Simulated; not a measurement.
# NiPt (P1): reference runs

Aim: a first look at NiPt with PBE, on the cell as given.

Program: an electronic-structure code. These are calculated values, not measurements. Logs are shortened: lines on timing, memory, paths and dates and some standing lists are left out, and cuts for length are marked.

## Step 1: The cell of the first run

The typed cell holds 2 atoms: a = 2.952 Å, b = 2.657 Å, c = 3.611 Å, α = 91.48°, β = 95.26°, γ = 88.93°.

The cell comes from a database or a generator and needn't be the stable form of this composition.

## Step 2: Single point, PBE, collinear spin, ferromagnetic start

input.yaml

```yaml
crystal:
  lattice:
    - [2.94946842, 0.02540964, -0.13014935]
    - [0.02540964, 2.65642062, -0.03422786]
    - [-0.17185476, -0.04519592, 3.6061991]
  atoms:
    - { symbol: Ni, position: [0.50743259, 0.49935519, 0.49066123], spin: 1.0 }
    - { symbol: Pt, position: [0.99256741, 0.00064481, 0.00933877] }
kpoints:
  mp_grid: { grid: [9, 10, 7] }
scf:
  occupations: { method: fermi_dirac, width: 0.05 }
hamiltonian:
  xc: pbe
  pseudopotentials: { kind: all_electron, lapw: { basis_error: 0.001 } }
magnetization:
  spin_polarized: true
output:
  forces: true
  stress: true
  eigenvalues: true
  populations: true
```

Potentials or basis: all-electron LAPW, scalar-relativistic.

Run with:

```
$ dft run input.yaml --threads 4 --pin off --max-ram 12288MiB --backend cpu --events-out ev --progress --plain --runs-dir out
```

Standard output:

```text
Warning: RAYON_NUM_THREADS=4 ignored (pool sized by the plan → 4); use --threads N
Ni: projections on atomic orbitals take those of the free atom 1s2 2s2 2p6 3s2 3p6 3d8 4s2, of charge +0.00 (hamiltonian.pseudopotentials.projection_atoms)
Pt: projections on atomic orbitals take those of the free atom 1s2 2s2 2p6 3s2 3p6 3d10 4s2 4p6 4d10 4f14 5s2 5p6 5d9 6s1, of charge +0.00 (hamiltonian.pseudopotentials.projection_atoms)
LAPW: plane waves up to 8.988 Å⁻¹, error target 1.0e-3 eV per atom; small_component_spin mean_spin; Ni in spheres of 1.249 Å, 18 of its electrons in bands, Dirac shells []; Pt in spheres of 1.312 Å, 42 of its electrons in bands, Dirac shells [] (how accurate: hamiltonian.pseudopotentials.lapw.basis_error, Limitations)
Engine: dft, x86_64-unknown-linux-gnu
Pseudopotentials: kind: all_electron
Pseudopotential: Ni, LAPW, valence charge 18, lapw/all_electron/scalar/gaussian/Ni, Koelling and Harmon's equation, gaussian nucleus
Pseudopotential: Pt, LAPW, valence charge 42, lapw/all_electron/scalar/gaussian/Pt, Koelling and Harmon's equation, gaussian nucleus
Functional definition: PBE
  parameter kappa = 0.804
  parameter beta = 0.06672455060314922
  exchange = pbe_x(kappa = kappa, mu = beta*pi^2/3)
  correlation = pbe_c(beta = beta)
Crystal: 2 atoms, lattice volume = 28.189 Å³
Basis set: ecut = 307.8077418015587 eV, 351 PW (Γ), exchange–correlation at level 2
Bands: 37, of which v1, the nominal top of the filled ones, is band 30 counted from 1 (29 counted from 0)
Symmetry: 1 space group operations
Space group: P1 (ITA 1), of the structure as read, at distance tolerance 3.0e-5 Å
Magnetic group: BNS 1.1 (UNI 1), of the structure as read, at distance tolerance 3.0e-5 Å
k-points: 316 of 630 (time reversal used)
Non-local potential: Ni, projectors of the file, none
Non-local potential: Pt, projectors of the file, none
Initial density: superposition of atomic densities (chi_scale 0.1, normalization cell)
Starting moments: Σ|m| = 1 μB on 1 of 2 sites
Initial wavefunctions: plane waves of lowest kinetic energy (no species holds an atomic orbital)
Functional: x = pbe(κ = 0.804, μ = 0.2195149727645171), c = pbe(β = 0.06672455060314922)
iter 1 solved again at ethr=6.59e-3 eV; its pass at ethr=1.00e-1 eV (dr2=3.95e0 eV) is discarded
SCF iter   1: F=—  HF=-542340.904391 eV  |F-HF|=—  |Δ(HF+E_count)|=         —  Δρ=6.05e-2 (↑3.20e-2 ↓6.05e-2)  dr2=3.95e0  dr2_m=1.30e-1  M=0.407 μB ∫|m|=0.417 μB  β_m=0.30  ethr=6.59e-3  ⟨swp⟩=2.0  Hψ=149158  notcnv=0
Mixer restart at iter 1: flushing history
[... 18 lines left out ...]
SCF iter  15: F=—  HF=-542340.172748 eV  |F-HF|=—  |Δ(HF+E_count)|=   4.32e-8  Δρ=3.14e-6 (↑1.98e-6 ↓3.14e-6)  dr2=1.60e-8  dr2_m=1.84e-10  M=1.061 μB ∫|m|=1.156 μB  β_m=0.81  ethr=6.92e-11  ⟨swp⟩=2.0  Hψ=66733  notcnv=0
SCF iter  16: F=—  HF=-542340.172748 eV  |F-HF|=—  |Δ(HF+E_count)|=   2.00e-8  Δρ=3.61e-6 (↑1.39e-6 ↓3.61e-6)  dr2=1.22e-8  dr2_m=6.70e-10  M=1.061 μB ∫|m|=1.156 μB  β_m=0.86  ethr=2.67e-11  ⟨swp⟩=2.0  Hψ=66733  notcnv=0
SCF iter  17: F=-542340.172748 eV  HF=-542340.172748 eV  |F-HF|=1.16e-10  |Δ(HF+E_count)|=   1.28e-9  Δρ=3.48e-7 (↑2.36e-7 ↓3.48e-7)  dr2=2.03e-10  dr2_m=3.52e-12  M=1.061 μB ∫|m|=1.156 μB  ethr=2.04e-11  ⟨swp⟩=2.0  Hψ=66733  notcnv=0
SCF 1 converged in 17 iterations: F = -542340.172748 eV  dr2 = 2.03e-10
SCF converged after 17 iterations
Magnetization: 1.0613 μB (30.5306 up, 29.4694 down)
Absolute magnetization: 1.1557 μB (∫|ρ↑−ρ↓|)
Spin contamination: 0.0143 ħ² per cell (⟨S²⟩ above its minimum at these occupations)
Per-site moments (μB) at R_I (Å): [(0.7706864595809773, 1.248551620105314), (0.3297511953122694, 1.312385870744757)]
Free energy (F): -542340.172748 eV
Harris-Foulkes:  -542340.172748 eV  (|F-HF|=1.16e-10)
Internal energy: -542340.147347 eV  (E = F + TS)
E sigma→0 (E₀):  -542340.160047 eV
Entropy (-TS):   -0.025401 eV (-12.700 meV/atom)
Fermi energy:    22.020394 eV
--- Per-component energies (eV) ---
  E_band       = -3794.584804
  E_kinetic    = 610931.163130
  E_xc         = -11423.925922
  E_electrostatic = -1141847.384555  (all electrons and nuclei)
  E_smearing   = -0.025401  (= −TS)
  E_closure    = 0.000000  (closes the sum)
  E_atoms      = -542326.973735  (free atoms, spherical and without spin; not in F)
  Σ components = -542340.172748   (vs F -542340.172748, Δ=0.00e0)
  Basis errors (estimates in eV, not in F): energy 3.3e-4 per atom: plane waves 2.6e-4 (1.4e-4 summed), levels above the bands 2.1e-106, relativity 6.1e-8, radial functions 6.9e-5, core shells 5.6e-7; eigenvalues (radial functions only) 1.7e-6; not estimated: angular momenta, meshes, grids; target (lapw.basis_error) 1.0e-3; muffin-tin radii Ni 1.249 Å, Pt 1.312 Å
--- Forces (eV/Å), atoms counted from 1 ---
  atom   1  Ni     0.00699452     0.05138257     0.34334488
  atom   2  Pt    -0.00699432    -0.05138258    -0.34334426
  max |Σ_I F_I| component: 6.26e-7 eV/Å
--- Stress (GPa, compression-positive) ---
      -12.921460      -0.322837       8.710724
       -0.322837       1.233158       1.875078
        8.710724       1.875078      -6.000552
  P = ⅓ Tr σ = -5.8963 GPa (-58.963 kbar)
--- Band table (eV; the first three rows and the last of 632) ---
  k-point 0 ↑: bands = ["-281.0779", "-281.0572", "-281.0116", "-281.0024", "-280.9810", "-81.4339", "-76.3130", "-44.8219", "-44.8194", "-44.7705", "-44.7538", "-44.7415", "-44.7307", "-44.7262", "-41.8900", "-41.8416", "-41.6936", "-30.5263", "-30.4449", "-30.4173", "12.9454", "16.2637", "16.7420", "18.6290", "19.3933", "19.9134", "20.5186", "21.1749", "21.5880", "21.8526", "22.0648", "25.4987", "31.2140", "32.5552", "35.0969", "38.7894", "39.1071"]
  k-point 1 ↑: bands = ["-281.0779", "-281.0572", "-281.0116", "-281.0024", "-280.9810", "-81.4339", "-76.3130", "-44.8219", "-44.8194", "-44.7705", "-44.7538", "-44.7415", "-44.7307", "-44.7262", "-41.8900", "-41.8416", "-41.6936", "-30.5280", "-30.4449", "-30.4180", "13.2128", "16.3352", "16.8393", "18.7199", "19.4776", "19.8273", "20.5526", "21.0579", "21.4885", "21.6199", "21.8971", "24.2061", "31.7635", "34.2039", "35.6088", "37.7968", "39.7374"]
  k-point 2 ↑: bands = ["-281.0779", "-281.0572", "-281.0116", "-281.0024", "-280.9810", "-81.4338", "-76.3130", "-44.8219", "-44.8194", "-44.7705", "-44.7538", "-44.7415", "-44.7307", "-44.7262", "-41.8899", "-41.8415", "-41.6936", "-30.5319", "-30.4449", "-30.4194", "13.9414", "16.5213", "17.0519", "18.9855", "19.5737", "19.7726", "20.6331", "20.7360", "21.0007", "21.2425", "21.5796", "22.0289", "33.2156", "36.6935", "37.0052", "37.4321", "39.5138"]
  k-point 315 ↓: bands = ["-281.0467", "-281.0251", "-280.9795", "-280.9748", "-280.9585", "-80.4846", "-76.1103", "-44.7725", "-44.7717", "-44.7279", "-44.7064", "-44.7028", "-44.6890", "-44.6866", "-40.9490", "-40.9233", "-40.7989", "-30.3595", "-30.2289", "-30.2166", "16.1023", "17.2805", "17.9609", "18.8342", "19.6939", "20.0281", "20.7320", "21.0425", "21.7732", "22.0369", "22.3247", "23.7506", "30.5242", "31.4329", "35.4969", "37.4737", "40.1235"]
--- Löwdin populations: 2 sites ---
  site symbol       q [e]    m [muB]
     0     Ni     27.6080     0.7589
     1     Pt     78.0529     0.3396
  spilling = 0.003199 (of n_electrons = 106.000000)
```

populations.tsv:

```text
# site	symbol	l	j	q_up	q_dn
# orbitals = lowdin
# n_electrons = 106.000000
# spilling = 0.003199
# projection_atom_Ni: 1s2 2s2 2p6 3s2 3p6 3d8 4s2
# projection_atom_Pt: 1s2 2s2 2p6 3s2 3p6 3d10 4s2 4p6 4d10 4f14 5s2 5p6 5d9 6s1
0	Ni	0_1S	-	0.999997	0.999997
0	Ni	0_2S	-	0.999832	0.999835
0	Ni	0_3S	-	0.995821	0.995930
0	Ni	0_4S	-	0.430081	0.435784
0	Ni	1_2P	-	2.999999	2.999999
0	Ni	1_3P	-	2.999646	2.999590
0	Ni	2_3D	-	4.758074	3.993451
1	Pt	0_1S	-	1.000000	1.000000
1	Pt	0_2S	-	0.999996	0.999996
1	Pt	0_3S	-	0.999952	0.999952
1	Pt	0_4S	-	0.999528	0.999528
1	Pt	0_5S	-	0.993091	0.993046
1	Pt	0_6S	-	0.530220	0.538367
1	Pt	1_2P	-	3.000000	3.000000
1	Pt	1_3P	-	3.000000	3.000000
1	Pt	1_4P	-	2.999987	2.999986
1	Pt	1_5P	-	2.998490	2.998433
1	Pt	2_3D	-	5.000000	5.000000
1	Pt	2_4D	-	4.999996	4.999995
1	Pt	2_5D	-	4.675009	4.327354
1	Pt	3_4F	-	6.999996	6.999994
```

It took 2.2 min on 4 threads of Intel Xeon at 2.80GHz (Skylake/Cascade Lake), shared host; peak memory 1.7 GiB.

Results:

```
Free energy            : -542340.1727 eV
Pressure               : -5.9 GPa
Largest force          : 0.347 eV/Å
Band gap on the k mesh : none (metal or under the smearing width)
Net moment             : 1.06 μB per cell
Absolute moment        : 1.16 μB per cell
Site moments           : Ni +0.77; Pt +0.33 μB
```

Forces on the atoms (eV/Å):
```
Ni   0.007  0.051  0.343
Pt  -0.007 -0.051 -0.343
```

Levels at points of the mesh, in eV from the Fermi level:
Spin up:
```
            k point  band 29  band 30  band 31  band 32  band 33  band 34
 (0.00, 0.00, 0.00)    -0.43    -0.17     0.04     3.48     9.19    10.53
(0.00, -0.50, 0.00)    -1.67    -1.51     0.54     2.90    11.11    11.90
```
Spin down:
| k point | band 28 | band 29 | band 30 | band 31 | band 32 | band 33 |
| --- | --- | --- | --- | --- | --- | --- |
| (0.00, 0.00, 0.00) | -0.39 | 0.09 | 0.65 | 0.66 | 3.49 | 9.23 |
| (0.00, -0.50, 0.00) | -1.56 | -1.02 | -0.62 | 1.16 | 3.12 | 11.23 |

Spin-orbit coupling is left out, which matters for the levels of Pt.
